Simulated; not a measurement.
The following input was run with an electronic-structure code.

```yaml
crystal:
  lattice:
    - [5.7469590626, 0.0, 0.0]
    - [0.0, 5.7469590626, 0.0]
    - [0.0, 0.0, 5.7469590626]
  atoms:
    - { symbol: Ca, position: [0.0, 0.5, 0.5] }
    - { symbol: Ca, position: [0.5, 0.0, 0.5] }
    - { symbol: Ca, position: [0.5, 0.5, 0.0] }
    - { symbol: Sb, position: [0.5, 0.5, 0.5] }
    - { symbol: "N", position: [0.0, 0.0, 0.0] }
basis:
  ecutwfc: 420
kpoints:
  mp_grid: { grid: [6, 6, 6] }
hamiltonian:
  xc: pbe
  dispersion: d3bj
scf:
  occupations: { method: gaussian, width: 0.1 }
output:
  forces: true
  stress: true
  eigenvalues: true
relax:
  adjacent_minimum: "off"
  f_tol: 0.005
  max_steps: 50
  cell: { stress_tol: 0.05 }
```

Run as
```bash
dft run input.yaml --threads 1 --pin off --max-ram 2560MiB --backend cpu --events-out ev --progress --plain --runs-dir out
```

Theory: DFT PBE+D3(BJ), scalar-relativistic, plane waves, PAW.

From the run's log, abridged (iterations and final results):

```
SCF iter   1: F=—  HF=-12317.146994 eV  |F-HF|=—  |Δ(HF+E_count)|=         —  Δρ=4.14e-3  dr2=9.89e-2  ethr=1.77e-3  ⟨swp⟩=10.2  Hψ=3163  notcnv=0
SCF iter   2: F=—  HF=-12317.147358 eV  |F-HF|=—  |Δ(HF+E_count)|=   3.64e-4  Δρ=2.83e-3  dr2=2.89e-2  ethr=1.98e-4  ⟨swp⟩=2.2  Hψ=922  notcnv=0  defer=5
SCF iter   3: F=—  HF=-12317.144974 eV  |F-HF|=—  |Δ(HF+E_count)|=   2.38e-3  Δρ=9.89e-4  dr2=4.35e-3  ethr=5.77e-5  ⟨swp⟩=1.9  Hψ=637  notcnv=0  defer=5
SCF iter   4: F=—  HF=-12317.144530 eV  |F-HF|=—  |Δ(HF+E_count)|=   4.44e-4  Δρ=7.22e-4  dr2=2.17e-3  ethr=8.70e-6  ⟨swp⟩=2.1  Hψ=730  notcnv=0  defer=5
SCF iter   5: F=—  HF=-12317.144460 eV  |F-HF|=—  |Δ(HF+E_count)|=   7.05e-5  Δρ=6.78e-5  dr2=1.48e-5  ethr=4.33e-6  ⟨swp⟩=1.9  Hψ=633  notcnv=0  defer=5
SCF iter   6: F=—  HF=-12317.144384 eV  |F-HF|=—  |Δ(HF+E_count)|=   7.59e-5  Δρ=5.18e-5  dr2=1.07e-5  ethr=2.95e-8  ⟨swp⟩=2.1  Hψ=1048  notcnv=0  defer=12
SCF iter   7: F=—  HF=-12317.144384 eV  |F-HF|=—  |Δ(HF+E_count)|=   1.65e-7  Δρ=1.33e-5  dr2=7.31e-7  ethr=2.13e-8  ⟨swp⟩=1.9  Hψ=628  notcnv=0  defer=12
SCF iter   8: F=-12317.144384 eV  HF=-12317.144384 eV  |F-HF|=1.32e-8  |Δ(HF+E_count)|=   7.19e-8  Δρ=2.72e-6  dr2=3.41e-8  ethr=2.00e-10  ⟨swp⟩=10.1  Hψ=3050  notcnv=0
SCF 1 converged in 8 iterations: F = -12317.144384 eV  dr2 = 3.41e-8
relax step   1: F+E_penalty+E_count = -12317.14438357 eV  Δ(F+E_penalty+E_count) = +0.000e0 eV  max|allowed force component| = 3.209e-29 eV/Å  Δτ_max = 0.0000 Å  P = -0.886 GPa  Ω = 189.808 Å³  (8 SCF iters, dr2 threshold 1.00e-7 eV, accepted)
Crystal: 5 atoms, lattice volume = 184.265 Å³
Basis set: ecut = 420 eV, 3695 PW (Γ), exchange–correlation on 80×80×80 points (8 copies of the dense FFT grid, shifted against one another)
Initial density: handed on by an earlier stage of this run
Initial wavefunctions: those handed on with the density
SCF iter   1: F=—  HF=-12317.172953 eV  |F-HF|=—  |Δ(HF+E_count)|=         —  Δρ=5.28e-3  dr2=1.25e-1  ethr=2.52e-4  ⟨swp⟩=1.2  Hψ=3485  notcnv=0
SCF iter   2: F=—  HF=-12317.163995 eV  |F-HF|=—  |Δ(HF+E_count)|=   8.96e-3  Δρ=6.33e-4  dr2=1.84e-3  ethr=2.51e-4  ⟨swp⟩=1.9  Hψ=641  notcnv=0
SCF iter   3: F=—  HF=-12317.164003 eV  |F-HF|=—  |Δ(HF+E_count)|=   8.43e-6  Δρ=4.61e-4  dr2=9.98e-4  ethr=3.67e-6  ⟨swp⟩=1.4  Hψ=613  notcnv=0
SCF iter   4: F=—  HF=-12317.163893 eV  |F-HF|=—  |Δ(HF+E_count)|=   1.10e-4  Δρ=1.26e-4  dr2=8.41e-5  ethr=2.00e-6  ⟨swp⟩=2.0  Hψ=761  notcnv=0
SCF iter   5: F=—  HF=-12317.163874 eV  |F-HF|=—  |Δ(HF+E_count)|=   1.93e-5  Δρ=5.19e-5  dr2=8.46e-6  ethr=1.68e-7  ⟨swp⟩=2.2  Hψ=798  notcnv=0
SCF iter   6: F=—  HF=-12317.163877 eV  |F-HF|=—  |Δ(HF+E_count)|=   2.67e-6  Δρ=1.49e-5  dr2=7.95e-7  ethr=1.69e-8  ⟨swp⟩=2.0  Hψ=721  notcnv=0
SCF iter   7: F=-12317.163877 eV  HF=-12317.163877 eV  |F-HF|=1.06e-7  |Δ(HF+E_count)|=   4.49e-7  Δρ=6.72e-6  dr2=1.29e-7  ethr=1.00e-9  ⟨swp⟩=8.8  Hψ=2863  notcnv=0
SCF 2 converged in 7 iterations: F = -12317.163877 eV  dr2 = 1.29e-7
relax step   2: F+E_penalty+E_count = -12317.16387721 eV  Δ(F+E_penalty+E_count) = -1.949e-2 eV  max|allowed force component| = 1.992e-29 eV/Å  Δτ_max = 0.0000 Å  P = -0.114 GPa  Ω = 184.265 Å³  energy of the carried Pulay correction = +1.867e-3 eV  (7 SCF iters, dr2 threshold 5.00e-7 eV, accepted)
Crystal: 5 atoms, lattice volume = 183.470 Å³
SCF iter   1: F=—  HF=-12317.164615 eV  |F-HF|=—  |Δ(HF+E_count)|=         —  Δρ=7.77e-4  dr2=2.71e-3  ethr=5.59e-6  ⟨swp⟩=1.1  Hψ=2802  notcnv=0
SCF iter   2: F=—  HF=-12317.164452 eV  |F-HF|=—  |Δ(HF+E_count)|=   1.63e-4  Δρ=1.36e-4  dr2=1.31e-4  ethr=5.41e-6  ⟨swp⟩=1.9  Hψ=637  notcnv=0
SCF iter   3: F=—  HF=-12317.164442 eV  |F-HF|=—  |Δ(HF+E_count)|=   9.50e-6  Δρ=7.85e-5  dr2=3.15e-5  ethr=2.62e-7  ⟨swp⟩=1.9  Hψ=644  notcnv=0
SCF iter   4: F=—  HF=-12317.164419 eV  |F-HF|=—  |Δ(HF+E_count)|=   2.33e-5  Δρ=2.43e-5  dr2=2.49e-6  ethr=6.30e-8  ⟨swp⟩=2.0  Hψ=761  notcnv=0
SCF iter   5: F=—  HF=-12317.164419 eV  |F-HF|=—  |Δ(HF+E_count)|=   1.17e-7  Δρ=9.31e-6  dr2=2.63e-7  ethr=4.98e-9  ⟨swp⟩=2.1  Hψ=742  notcnv=0
SCF iter   6: F=-12317.164419 eV  HF=-12317.164419 eV  |F-HF|=7.05e-9  |Δ(HF+E_count)|=   1.15e-7  Δρ=3.14e-6  dr2=2.94e-8  ethr=6.55e-11  ⟨swp⟩=7.5  Hψ=2742  notcnv=0
SCF 3 converged in 6 iterations: F = -12317.164419 eV  dr2 = 2.94e-8
relax step   3: F+E_penalty+E_count = -12317.16441911 eV  Δ(F+E_penalty+E_count) = -5.419e-4 eV  max|allowed force component| = 2.743e-29 eV/Å  Δτ_max = 0.0000 Å  P = +0.006 GPa  Ω = 183.470 Å³  energy of the carried Pulay correction = +2.140e-3 eV  (6 SCF iters, dr2 threshold 3.27e-8 eV, accepted)
Initial wavefunctions: pseudopotential atomic-orbital guess (no wavefunctions were taken with the density)
SCF iter   1: F=—  HF=-12317.162442 eV  |F-HF|=—  |Δ(HF+E_count)|=         —  Δρ=6.60e-5  dr2=4.74e-6  ethr=4.33e-5  ⟨swp⟩=2.5  Hψ=4081  notcnv=0
SCF iter   2: F=—  HF=-12317.162516 eV  |F-HF|=—  |Δ(HF+E_count)|=   7.38e-5  Δρ=3.19e-5  dr2=6.27e-7  ethr=9.49e-9  ⟨swp⟩=3.4  Hψ=1317  notcnv=0
SCF iter   3: F=—  HF=-12317.162517 eV  |F-HF|=—  |Δ(HF+E_count)|=   9.84e-7  Δρ=1.71e-5  dr2=1.84e-7  ethr=1.25e-9  ⟨swp⟩=2.6  Hψ=953  notcnv=0
SCF iter   4: F=—  HF=-12317.162517 eV  |F-HF|=—  |Δ(HF+E_count)|=   4.79e-7  Δρ=2.88e-6  dr2=1.51e-8  ethr=3.68e-10  ⟨swp⟩=2.0  Hψ=761  notcnv=0
SCF iter   5: F=—  HF=-12317.162517 eV  |F-HF|=—  |Δ(HF+E_count)|=   6.92e-9  Δρ=7.20e-7  dr2=1.76e-9  ethr=3.01e-11  ⟨swp⟩=2.2  Hψ=959  notcnv=0
SCF iter   6: F=—  HF=-12317.162517 eV  |F-HF|=—  |Δ(HF+E_count)|=  1.13e-10  Δρ=2.37e-7  dr2=1.69e-10  ethr=3.53e-12  ⟨swp⟩=2.0  Hψ=757  notcnv=0
SCF iter   7: F=-12317.162517 eV  HF=-12317.162517 eV  |F-HF|=2.91e-11  |Δ(HF+E_count)|=  5.82e-11  Δρ=9.90e-8  dr2=3.40e-11  ethr=1.00e-12  ⟨swp⟩=7.8  Hψ=2886  notcnv=0
SCF 4 converged in 7 iterations: F = -12317.162517 eV  dr2 = 3.40e-11
SCF converged after 7 iterations
Free energy (F): -12317.162517 eV
Harris-Foulkes:  -12317.162517 eV  (|F-HF|=2.91e-11)
Internal energy: -12317.160252 eV  (E = F + TS)
E sigma→0 (E₀):  -12317.161385 eV
Entropy (-TS):   -0.002265 eV (-0.453 meV/atom)
Fermi energy:    4.650158 eV
--- Per-component energies (eV) ---
  E_band       = -786.082504
  E_kinetic    = 1160.211269
  E_local      = -5422.423714  (includes V_loc(G=0)·N_el)
  E_nonlocal   = 601.311715
  E_hartree    = 2131.781755
  E_xc         = -606.181267
  E_vxc        = -680.666242  (∫ρ·V_xc dr)
  E_paw        = -7277.429914  (= ΣΔE_a)
  E_vpaw       = -708.078772  (= ΣTr[D̂ρ^β])
  E_aug_tail   = 0.000057  (compensation charges beyond the density's cutoff)
  E_ewald      = -2903.376059
  E_disp       = -1.054094  (pairwise vdW)
  E_smearing   = -0.002265  (= −TS)
--- Forces (eV/Å), atoms counted from 1 ---
  atom   1  Ca     0.00000000     0.00000000     0.00000000
  atom   2  Ca     0.00000000     0.00000000     0.00000000
  atom   3  Ca     0.00000000     0.00000000     0.00000000
  atom   4  Sb     0.00000000     0.00000000     0.00000000
  atom   5  N      0.00000000     0.00000000     0.00000000
--- Stress (GPa, compression-positive) ---
       -0.006516       0.000000       0.000000
        0.000000      -0.006516       0.000000
        0.000000       0.000000      -0.006516
  P = ⅓ Tr σ = -0.0065 GPa (-0.065 kbar)
--- Band table (eV; the first three rows and the last of 20) ---
  k-point 0: bands = ["-37.5334", "-37.5233", "-37.5233", "-23.9726", "-23.9726", "-23.9242", "-23.9242", "-23.9242", "-18.5927", "-18.5927", "-18.5927", "-18.5459", "-18.5459", "-18.5459", "-18.5106", "-18.5106", "-18.5106", "-6.3768", "-5.3673", "2.5901", "2.5901", "2.5901", "3.7999", "4.6454", "4.6454", "4.6454", "5.2740", "5.2740", "5.2740", "5.3782"]
  k-point 1: bands = ["-37.5328", "-37.5238", "-37.5233", "-23.9764", "-23.9726", "-23.9243", "-23.9243", "-23.9241", "-18.5895", "-18.5895", "-18.5855", "-18.5464", "-18.5464", "-18.5460", "-18.5134", "-18.5128", "-18.5128", "-6.3727", "-5.3057", "2.1544", "2.5553", "2.5553", "3.7310", "4.5036", "4.5036", "4.7707", "5.3082", "5.5137", "5.5255", "5.5255"]
  k-point 2: bands = ["-37.5312", "-37.5250", "-37.5233", "-23.9839", "-23.9726", "-23.9245", "-23.9245", "-23.9241", "-18.5822", "-18.5822", "-18.5690", "-18.5483", "-18.5483", "-18.5463", "-18.5214", "-18.5175", "-18.5175", "-6.3652", "-5.1739", "1.4759", "2.4877", "2.4877", "3.5667", "4.3454", "4.3454", "5.0967", "5.3826", "5.8822", "5.9234", "5.9234"]
  k-point 19: bands = ["-37.5260", "-37.5260", "-37.5260", "-23.9950", "-23.9950", "-23.9251", "-23.9251", "-23.9251", "-18.6629", "-18.5783", "-18.5783", "-18.5783", "-18.5224", "-18.5224", "-18.5224", "-18.4592", "-18.4592", "-6.3535", "-4.5112", "1.0341", "1.0341", "1.0341", "3.9727", "3.9727", "3.9727", "5.9881", "6.4213", "6.4213", "6.4213", "6.6930"]
--- Relaxed structure (3 steps of the walk, 3 accepted, 1 SCFs on fresh bases) ---
  F+E_penalty+E_count = -12317.16251740 eV   max|allowed force component| = 7.534e-30 eV/Å   (the final SCF, on the basis selected at the relaxed cell)
  cell:  # Å, volume = 183.4701 Å³
    - [5.68226892, 0.0, 0.0]
    - [0.0, 5.68226892, 0.0]
    - [0.0, 0.0, 5.68226892]
  atoms:
    - { symbol: Ca, position: [0.0, 0.5, 0.5] }
    - { symbol: Ca, position: [0.5, 0.0, 0.5] }
    - { symbol: Ca, position: [0.5, 0.5, 0.0] }
    - { symbol: Sb, position: [0.5, 0.5, 0.5] }
    - { symbol: N, position: [0.0, 0.0, 0.0] }
```

The relaxation met its thresholds.

Cost: the PBE+D3(BJ) cell relaxation behind this (5 atoms in its input) took 36 s (wall time) on one thread (processor not recorded). The program was a development build.
